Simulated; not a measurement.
# NbW (Cmmm): reference runs

Reference runs on NbW: the cell as given and a disturbed copy.

Program: an electronic-structure code. These are calculated values, not measurements. Logs are shortened: lines on timing, memory, paths and dates and some standing lists are left out, and cuts for length are marked.

## 1. Starting point

Symmetry: Cmmm, No. 65, orthorhombic system. The conventional cell has a = 3.235 Å, b = 4.547 Å, c = 4.598 Å, α = 90.00°, β = 90.00°, γ = 90.00°. W (site symmetry mmm) has 4 W at 2.79 Å and 4 Nb at 2.81 Å as nearest neighbours. Nb (site symmetry mmm) has 4 Nb at 2.79 Å and 4 W at 2.81 Å as nearest neighbours.

The cell comes from a database or a generator and needn't be the stable form of this composition.

## 2. Single point, PBE

File input.yaml:

```yaml
crystal:
  lattice:
    - [1.61742925, -2.2736268592, 0.0]
    - [1.61742925, 2.2736268592, 0.0]
    - [0.0, 0.0, 4.5984946638]
  atoms:
    - { symbol: W, position: [0.5, 0.5, 0.5] }
    - { symbol: Nb, position: [0.0, 0.0, 0.0] }
kpoints:
  mp_grid: { grid: [10, 10, 6] }
scf:
  occupations: { method: fermi_dirac, width: 0.05 }
hamiltonian:
  xc: pbe
  pseudopotentials: { kind: all_electron, lapw: { basis_error: 0.001 } }
output:
  forces: true
  stress: true
  eigenvalues: true
  populations: true
```

Potentials or basis: all-electron LAPW, scalar-relativistic.

Started as:

```sh
> dft run input.yaml --threads 1 --pin off --max-ram 3072MiB --backend cpu --events-out ev --progress --plain --runs-dir out
```

Output:

```text
Warning: RAYON_NUM_THREADS=1 ignored (pool sized by the plan → 1); use --threads N
W: projections on atomic orbitals take those of the free atom 1s2 2s2 2p6 3s2 3p6 3d10 4s2 4p6 4d10 4f14 5s2 5p6 5d4 6s2, of charge +0.00 (hamiltonian.pseudopotentials.projection_atoms)
Nb: projections on atomic orbitals take those of the free atom 1s2 2s2 2p6 3s2 3p6 3d10 4s2 4p6 4d4 5s1, of charge +0.00 (hamiltonian.pseudopotentials.projection_atoms)
LAPW: plane waves up to 8.462 Å⁻¹, error target 1.0e-3 eV per atom; small_component_spin mean_spin; Nb in spheres of 1.395 Å, 29 of its electrons in bands, Dirac shells []; W in spheres of 1.395 Å, 38 of its electrons in bands, Dirac shells [] (how accurate: hamiltonian.pseudopotentials.lapw.basis_error, Limitations)
Engine: dft, x86_64-unknown-linux-gnu
Pseudopotentials: kind: all_electron
Pseudopotential: W, LAPW, valence charge 38, lapw/all_electron/scalar/gaussian/W, Koelling and Harmon's equation, gaussian nucleus
Pseudopotential: Nb, LAPW, valence charge 29, lapw/all_electron/scalar/gaussian/Nb, Koelling and Harmon's equation, gaussian nucleus
Functional definition: PBE
  parameter kappa = 0.804
  parameter beta = 0.06672455060314922
  exchange = pbe_x(kappa = kappa, mu = beta*pi^2/3)
  correlation = pbe_c(beta = beta)
Crystal: 2 atoms, lattice volume = 33.821 Å³
Basis set: ecut = 272.7835718293977 eV, 355 PW (Γ), exchange–correlation at level 2
Bands: 41, of which v1, the nominal top of the filled ones, is band 34 counted from 1 (33 counted from 0)
Symmetry: 8 space group operations
Space group: Cmmm (ITA 65), of the structure as read, at distance tolerance 3.2e-5 Å
k-points: 124 of 600
Non-local potential: W, projectors of the file, none
Non-local potential: Nb, projectors of the file, none
Initial density: superposition of atomic densities (chi_scale 0.1, normalization cell, long waves kept (reshape's long-wave potential 0.00 eV rms))
Initial wavefunctions: plane waves of lowest kinetic energy (no species holds an atomic orbital)
Functional: x = pbe(κ = 0.804, μ = 0.2195149727645171), c = pbe(β = 0.06672455060314922)
iter 1 solved again at ethr=2.62e-3 eV; its pass at ethr=1.00e-1 eV (dr2=1.76e0 eV) is discarded
SCF iter   1: F=—  HF=-543148.864930 eV  |F-HF|=—  |Δ(HF+E_count)|=         —  Δρ=5.15e-2  dr2=1.76e0  ethr=2.62e-3  ⟨swp⟩=2.0  Hψ=31191  notcnv=0
preconditioner: auto → Kerker (q_TF=auto, 3.058 Å⁻¹)  [metal: Δε(μ)=0.009 eV  Ē_g=26.792 eV  σ=0.050 eV  W_gap=0.04  n_scr=18 (ndim 8)  ℏωp=38.8 eV  f_vac=0.000  D(μ)=2.48/eV (n_scr^D=30)]
SCF iter   2: F=—  HF=-543148.102052 eV  |F-HF|=—  |Δ(HF+E_count)|=   7.63e-1  Δρ=2.14e-2  dr2=1.89e-1  ethr=2.62e-3  ⟨swp⟩=2.0  Hψ=15617  notcnv=0
SCF iter   3: F=—  HF=-543148.050188 eV  |F-HF|=—  |Δ(HF+E_count)|=   5.19e-2  Δρ=1.58e-2  dr2=1.21e-1  ethr=2.83e-4  ⟨swp⟩=2.0  Hψ=15938  notcnv=0
SCF iter   4: F=—  HF=-543148.038854 eV  |F-HF|=—  |Δ(HF+E_count)|=         —  Δρ=9.32e-3  dr2=2.94e-2  ethr=1.81e-4  ⟨swp⟩=2.0  Hψ=13820  notcnv=0
the basis was enlarged: its passes take 508.0 KiB over the memory plan, 1 of 1 planned eigensolver slots
SCF iter   5: F=—  HF=-543148.033966 eV  |F-HF|=—  |Δ(HF+E_count)|=   4.89e-3  Δρ=4.76e-3  dr2=1.10e-2  ethr=4.39e-5  ⟨swp⟩=2.0  Hψ=15071  notcnv=0
SCF iter   6: F=—  HF=-543148.033287 eV  |F-HF|=—  |Δ(HF+E_count)|=   6.79e-4  Δρ=1.73e-3  dr2=1.41e-3  ethr=1.64e-5  ⟨swp⟩=2.0  Hψ=14910  notcnv=0
SCF iter   7: F=—  HF=-543148.033393 eV  |F-HF|=—  |Δ(HF+E_count)|=   1.06e-4  Δρ=5.83e-4  dr2=2.08e-4  ethr=2.11e-6  ⟨swp⟩=2.0  Hψ=15091  notcnv=0
iter 8 solved again at ethr=1.30e-8 eV; its pass at ethr=3.10e-7 eV (dr2=8.68e-6 eV) is discarded
SCF iter   8: F=—  HF=-543148.033366 eV  |F-HF|=—  |Δ(HF+E_count)|=   2.68e-5  Δρ=1.91e-4  dr2=8.67e-6  ethr=1.30e-8  ⟨swp⟩=2.0  Hψ=25470  notcnv=0
SCF iter   9: F=—  HF=-543148.033368 eV  |F-HF|=—  |Δ(HF+E_count)|=   2.15e-6  Δρ=3.65e-5  dr2=1.25e-6  ethr=1.29e-8  ⟨swp⟩=2.0  Hψ=15091  notcnv=0
SCF iter  10: F=-543148.033368 eV  HF=-543148.033368 eV  |F-HF|=2.32e-8  |Δ(HF+E_count)|=   1.47e-7  Δρ=9.29e-6  dr2=3.25e-8  ethr=1.87e-9  ⟨swp⟩=2.0  Hψ=15091  notcnv=0
SCF 1 converged in 10 iterations: F = -543148.033368 eV  dr2 = 3.25e-8
SCF converged after 10 iterations
Free energy (F): -543148.033368 eV
Harris-Foulkes:  -543148.033368 eV  (|F-HF|=2.32e-8)
Internal energy: -543148.020345 eV  (E = F + TS)
E sigma→0 (E₀):  -543148.026857 eV
Entropy (-TS):   -0.013023 eV (-6.512 meV/atom)
Fermi energy:    23.929754 eV
--- Per-component energies (eV) ---
  E_band       = -5766.478155
  E_kinetic    = 599424.532978
  E_xc         = -12073.574574
  E_electrostatic = -1130498.978748  (all electrons and nuclei)
  E_smearing   = -0.013023  (= −TS)
  E_closure    = 0.000000  (closes the sum)
  E_atoms      = -543126.336746  (free atoms, spherical and without spin; not in F)
  Σ components = -543148.033368   (vs F -543148.033368, Δ=0.00e0)
  Basis errors (estimates in eV, not in F): energy 1.8e-4 per atom: plane waves 1.4e-4 (7.2e-5 summed), levels above the bands 2.2e-82, relativity 7.0e-8, radial functions 3.7e-5, core shells 1.4e-6; eigenvalues (radial functions only) 1.7e-6; not estimated: angular momenta, meshes, grids; target (lapw.basis_error) 1.0e-3; muffin-tin radii Nb 1.395 Å, W 1.395 Å
--- Forces (eV/Å), atoms counted from 1 ---
  atom   1  W      0.00000000     0.00000000     0.00000000
  atom   2  Nb     0.00000000     0.00000000     0.00000000
  max |Σ_I F_I| component: 1.58e-30 eV/Å
--- Stress (GPa, compression-positive) ---
        0.257594       0.000000       0.000000
        0.000000       0.786058       0.000000
        0.000000       0.000000       0.611159
  P = ⅓ Tr σ = 0.5516 GPa (5.516 kbar)
--- Band table (eV; the first three rows and the last of 124) ---
  k-point 0: bands = ["-318.3837", "-318.3834", "-318.3813", "-208.5406", "-208.5329", "-208.5044", "-208.5020", "-208.5010", "-167.9776", "-167.9738", "-167.9565", "-167.9564", "-167.9558", "-49.4325", "-30.2411", "-13.7647", "-13.3774", "-13.1726", "-6.3200", "-5.7803", "-5.5415", "-3.6959", "-3.6911", "-3.6892", "-3.6820", "-3.6803", "-3.6754", "-3.6312", "16.3672", "19.5227", "21.6092", "23.8590", "23.8864", "23.9472", "25.7360", "26.7946", "26.9369", "27.4063", "28.0687", "30.4836", "35.8103"]
  k-point 1: bands = ["-318.3837", "-318.3834", "-318.3813", "-208.5406", "-208.5329", "-208.5044", "-208.5020", "-208.5010", "-167.9776", "-167.9738", "-167.9565", "-167.9564", "-167.9558", "-49.4325", "-30.2417", "-13.7540", "-13.3767", "-13.1726", "-6.3441", "-5.7823", "-5.5414", "-3.6959", "-3.6914", "-3.6896", "-3.6820", "-3.6805", "-3.6754", "-3.6317", "16.6445", "19.6065", "21.7128", "23.6897", "23.8227", "24.2365", "24.9599", "26.6496", "26.9316", "27.3385", "27.9591", "29.7320", "36.3262"]
  k-point 2: bands = ["-318.3837", "-318.3834", "-318.3813", "-208.5406", "-208.5329", "-208.5044", "-208.5020", "-208.5010", "-167.9776", "-167.9738", "-167.9565", "-167.9564", "-167.9558", "-49.4325", "-30.2430", "-13.7324", "-13.3753", "-13.1726", "-6.3921", "-5.7863", "-5.5412", "-3.6961", "-3.6920", "-3.6904", "-3.6820", "-3.6807", "-3.6754", "-3.6326", "17.3365", "19.7231", "21.9887", "23.2869", "23.4816", "23.8274", "25.0734", "26.3249", "26.9291", "27.1086", "27.7458", "28.1414", "37.4835"]
  k-point 123: bands = ["-318.3837", "-318.3834", "-318.3813", "-208.5406", "-208.5329", "-208.5044", "-208.5020", "-208.5010", "-167.9776", "-167.9738", "-167.9565", "-167.9564", "-167.9558", "-49.3390", "-29.9644", "-14.0955", "-13.7629", "-13.5608", "-6.9484", "-6.3702", "-6.1257", "-3.7018", "-3.6998", "-3.6982", "-3.6681", "-3.6665", "-3.6619", "-3.6617", "20.1983", "20.7975", "21.4793", "21.7065", "24.0797", "24.6412", "24.7590", "25.7512", "29.8738", "30.4640", "31.4224", "32.5606", "34.1380"]
--- Löwdin populations: 2 sites ---
  site symbol       q [e]
     0      W     73.7796
     1     Nb     41.0743
  spilling = 0.001271 (of n_electrons = 115.000000)
```

populations.tsv:

```text
# site	symbol	l	j	q
# orbitals = lowdin
# n_electrons = 115.000000
# spilling = 0.001271
# projection_atom_W: 1s2 2s2 2p6 3s2 3p6 3d10 4s2 4p6 4d10 4f14 5s2 5p6 5d4 6s2
# projection_atom_Nb: 1s2 2s2 2p6 3s2 3p6 3d10 4s2 4p6 4d4 5s1
0	W	0_1S	-	1.999999
0	W	0_2S	-	1.999977
0	W	0_3S	-	1.999707
0	W	0_4S	-	1.997040
0	W	0_5S	-	1.955719
0	W	0_6S	-	0.850500
0	W	1_2P	-	6.000000
0	W	1_3P	-	5.999998
0	W	1_4P	-	5.999900
0	W	1_5P	-	5.986585
0	W	2_3D	-	10.000000
0	W	2_4D	-	9.999955
0	W	2_5D	-	4.990681
0	W	3_4F	-	13.999516
1	Nb	0_1S	-	1.999996
1	Nb	0_2S	-	1.999804
1	Nb	0_3S	-	1.996547
1	Nb	0_4S	-	1.937507
1	Nb	0_5S	-	0.758556
1	Nb	1_2P	-	5.999999
1	Nb	1_3P	-	5.999882
1	Nb	1_4P	-	5.977832
1	Nb	2_3D	-	9.999965
1	Nb	2_4D	-	4.404176
```

Run time: 1.9 min. Hardware: 1 thread of Intel Xeon at 2.50GHz (Skylake/Cascade Lake), shared host; peak memory 0.64 GiB.

Results:

* Free energy: -543148.0334 eV
* Pressure: 0.6 GPa
* Band gap on the k mesh: none (metal or under the smearing width)

Stress tensor (GPa, compression positive):
```
0.26 0.00 0.00
0.00 0.79 0.00
0.00 0.00 0.61
```

Spin-orbit coupling is left out, which matters for the levels of W.

## 3. Single point, PBE (atoms moved at random, drawn with an rms of 0.05 Å)

Changes to input.yaml since step 2:

```diff
@@ -6,4 +6,4 @@
   atoms:
-    - { symbol: W, position: [0.5, 0.5, 0.5] }
-    - { symbol: Nb, position: [0.0, 0.0, 0.0] }
+    - { symbol: W, position: [0.491602, 0.505106, 0.503618] }
+    - { symbol: Nb, position: [-0.002543, 0.014511, 0.003108] }
 kpoints:
```

Potentials or basis: all-electron LAPW, scalar-relativistic.

Started as:

```sh
> dft run input.yaml --threads 1 --pin off --max-ram 3072MiB --backend cpu --events-out ev --progress --plain --runs-dir out
```

Run time: 6.7 min. Hardware: 1 thread of Intel Xeon at 2.50GHz (Skylake/Cascade Lake), shared host; peak memory 1 GiB.

It converged, with:

| Item | Value |
| --- | --- |
| Free energy | -543148.0309 eV |
| Pressure | 0.6 GPa |
| Largest force | 0.192 eV/Å |
| Band gap on the k mesh | none (metal or under the smearing width) |

Forces in eV/Å, atoms in the order of the input:
```
W    0.183  0.050 -0.026
Nb  -0.183 -0.050  0.026
```

Stress tensor (GPa, compression positive):
```
 0.27 -0.01  0.00
-0.01  0.78  0.00
 0.00  0.00  0.67
```

Levels at points of the mesh, in eV from the Fermi level:
```tsv
k point	band 31	band 32	band 33	band 34	band 35	band 36	band 37	band 38
(0.00, 0.00, 0.00)	-2.32	-0.07	-0.05	0.02	1.81	2.86	3.01	3.48
(0.00, 0.00, -0.50)	-1.71	-0.93	-0.88	-0.42	2.18	2.31	2.86	2.98
(0.00, -0.50, 0.00)	-2.14	-1.79	-0.96	-0.85	2.45	3.15	3.52	4.37
(0.00, -0.50, -0.50)	-2.41	-2.02	1.48	2.28	3.02	3.03	3.85	4.16
(-0.50, 0.00, 0.00)	-2.12	-1.81	-0.96	-0.84	2.45	3.16	3.52	4.37
(-0.50, 0.00, -0.50)	-2.41	-2.02	1.48	2.28	3.02	3.03	3.85	4.16
(-0.50, -0.50, 0.00)	-4.30	-2.21	1.91	3.03	3.86	5.63	5.75	5.75
(-0.50, -0.50, -0.50)	-2.45	-2.22	0.15	0.65	0.90	1.83	5.94	6.53
```
